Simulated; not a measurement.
## CsPbBr$_{3}$: settings compared

The command:

```bash
dft run input.yaml --threads 1 --pin off --max-ram 2560MiB --backend cpu --events-out ev --progress --plain --runs-dir out
```

The input file (plane waves):

```yaml
crystal:
  lattice:
    - [5.917615, 0.0, 0.0]
    - [0.0, 5.917615, 0.0]
    - [0.0, 0.0, 5.917615]
  atoms:
    - { symbol: Br, position: [0.0, 0.5, 0.5] }
    - { symbol: Br, position: [0.5, 0.0, 0.5] }
    - { symbol: Br, position: [0.5, 0.5, 0.0] }
    - { symbol: Pb, position: [0.5, 0.5, 0.5] }
    - { symbol: Cs, position: [0.0, 0.0, 0.0] }
  symmetry: { tolerance: 0.0003 }
kpoints:
  mp_grid: { grid: [3, 3, 3], shift: [0, 0, 0] }
magnetization:
  spin_polarized: false
scf:
  occupations: { method: methfessel_paxton, width: 0.0575 }
hamiltonian:
  pseudopotentials: { kind: paw }
  xc: r2scan
basis:
  ecutwfc: 500
output:
  forces: true
  stress: true
  eigenvalues: true
  write_density: true
  write_potential: true
  elf: true
  volumetric_format: npy
```

Origin of the cell: a database entry, scaled a little.

Output of this run (shortened):

```
SCF iter   1: F=—  HF=-25992.847915 eV  Δρ=3.35e-3  dr2=2.09e-2  dr2_τ=7.25e-3
SCF iter   2: F=—  HF=-25992.862365 eV  S|Δr|=    0.00e0  Δρ=1.27e-3  dr2=4.02e-3  dr2_τ=1.65e-4  defer=4
SCF iter   3: F=—  HF=-25992.861508 eV  S|Δr|=    0.00e0  Δρ=2.85e-4  dr2=1.39e-4  dr2_τ=2.43e-5  defer=4
SCF iter   4: F=—  HF=-25992.861533 eV  S|Δr|=    0.00e0  Δρ=8.36e-5  dr2=1.46e-5  dr2_τ=9.56e-7  defer=4
SCF iter   5: F=—  HF=-25992.861513 eV  S|Δr|=    0.00e0  Δρ=1.77e-5  dr2=5.70e-7  dr2_τ=2.83e-8  defer=4
SCF iter   6: F=-25992.861514 eV  HF=-25992.861514 eV  S|Δr|=    0.00e0  Δρ=2.20e-6  dr2=1.00e-8  dr2_τ=7.38e-10
SCF 1 converged in 6 iterations: F = -25992.861514 eV  dr2 = 1.00e-8
SCF converged after 6 iterations
Stability not checked: this state was not tested for a lower state beside it, because cold or Methfessel-Paxton smearing, or corrected tetrahedra, fill the levels in a way that the test cannot read (fill_not_monotonic; […]
Free energy (F): -25992.861514 eV
Harris-Foulkes:  -25992.861514 eV  (|F-HF|=9.87e-9)
Internal energy: -25992.861514 eV  (E = F + TS)
E sigma→0 (E₀):  -25992.861514 eV
Fermi energy:    4.209036 eV
--- Per-component energies (eV) ---
  E_band       = -274.958015
  E_kinetic    = 829.966073
  E_local      = -2687.938780  (includes V_loc(G=0)·N_el)
  E_nonlocal   = 589.812440
  E_hartree    = 988.082220
  E_xc         = -1124.262180
  E_vxc        = -628.192761  (∫ρ·V_xc dr)
  E_paw        = -22334.603664  (= ΣΔE_a)
  E_vpaw       = -389.882279  (= ΣTr[D̂ρ^β])
  E_aug_tail   = 0.000018  (compensation charges beyond the density's cutoff)
  E_vtau       = 35.113391  (kinetic-family band-sum trace: ∫τ·v_τ [+ j·A + Jᵃ·Aᵃ] dr)
  E_ewald      = -2254.458442
  E_core_change = 0.540800  (= ΣΔE_core)
  E_smearing   = -0.000000  (= −TS)
  Σ components = -25992.861514   (vs F -25992.861514, Δ=0.00e0)
--- Forces (eV/Å), atoms counted from 1 ---
  atom   1  Br     0.000000    -0.000000     0.000000
  atom   2  Br     0.000000    -0.000000    -0.000000
  atom   3  Br     0.000000     0.000000    -0.000000
  atom   4  Pb     0.000000    -0.000000     0.000000
  atom   5  Cs    -0.000000    -0.000000    -0.000000
  max |Σ_I F_I| component: 0.0 eV/Å
--- Stress (GPa, compression-positive) ---
       -0.056469       0.000000       0.000000
        0.000000      -0.056469       0.000000
       -0.000000       0.000000      -0.056469
  P = ⅓ Tr σ = -0.0565 GPa (-0.565 kbar)
```

The same input was run again with these changes:

1. `magnetization` { spin_polarized: false } → { spin_polarized: true } (starts: ferro); typed moments: Br1 1, Br2 1, Br3 2, Pb4 2, Cs5 1
2. `kpoints.mp_grid.shift` [0, 0, 0] → [0.5, 0.5, 0.5]
3. `scf.n_extra_bands` default → 4; `basis.ecutwfc` 500 → "350 eV"
4. `kpoints.mp_grid.grid` [3, 3, 3] → [1, 1, 1]; `scf.max_iter` default → 60

```tsv
run	end	SCF iterations	P (GPa)	max force component (eV/Å)	moment (μB)	ΔE(σ→0) (meV/atom)
base	converged	6	-0.06	0.000	–	0
1	converged	16	-0.06	0.000	0.00	0.00
2	converged	6	0.51	0.000	–	42.42
3	converged	6	-0.06	0.000	–	2.26
4	converged	7	-2.65	0.000	–	-653.63
```

Energies are compared only where functional, datasets, charge and starting cell are the same.

Not properties of the system: run 4 (one k-point for a small cell).

Caveats of the base run: no spin-orbit coupling, though heavy elements are present.

Run 1: a starting moment was lost.
Run 3: the cutoff lies below the datasets' advice.

Time of the base run: 7.8 s on 1 thread of Arm Neoverse V1, on a shared host, peak memory 0.76 GiB, from the program's own first density.
